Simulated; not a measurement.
# NbP₂: do energies and stresses tell the same story?

Method: DFT r2SCAN, scalar-relativistic, plane waves, PAW.

Settings: cutoff 500 eV, Γ-centred mesh 12×12×6 on the computed 6-atom cell, Gaussian smearing of 0.10 eV; no spin polarisation.

Relaxed cell: C2/m, a = 8.872 Å, b = 3.294 Å, c = 7.558 Å, α = 90.00°, β = 119.06°, γ = 90.00°, 6 atoms in the primitive cell. Whether it is the stable form of this composition wasn't checked.

Energies at zero smearing and pressures from the stress tensor, at volumes with shape and atoms relaxed:
```csv
V (Å³/atom),E − E(first) (meV/atom),P (GPa)
15.126,0.00,11.12
15.609,-24.27,5.14
16.092,-31.81,0.00
16.575,-25.00,-4.40
17.057,-5.91,-8.17
```

Check P = −dE/dV between neighbouring volumes, and get the bulk modulus from the pressures alone.

With 1 eV/Å³ = 160.2 GPa:
```
middle V (Å³/atom)  −ΔE/ΔV (GPa) mean P (GPa)
            15.368         8.054         8.128
            15.851         2.503         2.568
            16.333        -2.260        -2.202
            16.816        -6.337        -6.288
```

The two differ by 0.07 GPa at most. The mean of two end pressures misses the average over a step by about ΔV² P″/12, up to 0.08 GPa here; with that taken off 0.00 GPa remains. Around V = 16.092 Å³/atom, the two neighbours give B = −V ΔP/ΔV = 16.092 × 9.54 / 0.966 = 159.0 GPa, against B0 = 158.3 GPa from the Birch–Murnaghan fit of the energies.

Wall time of the runs with 6 atoms in the input, where recorded: r2SCAN single point, 3.1 min; r2SCAN cell relaxation, 3.5 min; r2SCAN fixed-volume relaxation (3 runs), 3 to 4 min each. They ran on one thread of Intel Xeon 6975P-C (Granite Rapids). The times give a sense of scale, and aren't a controlled comparison. The hosts were shared, so the times are rough. The program was a development build.
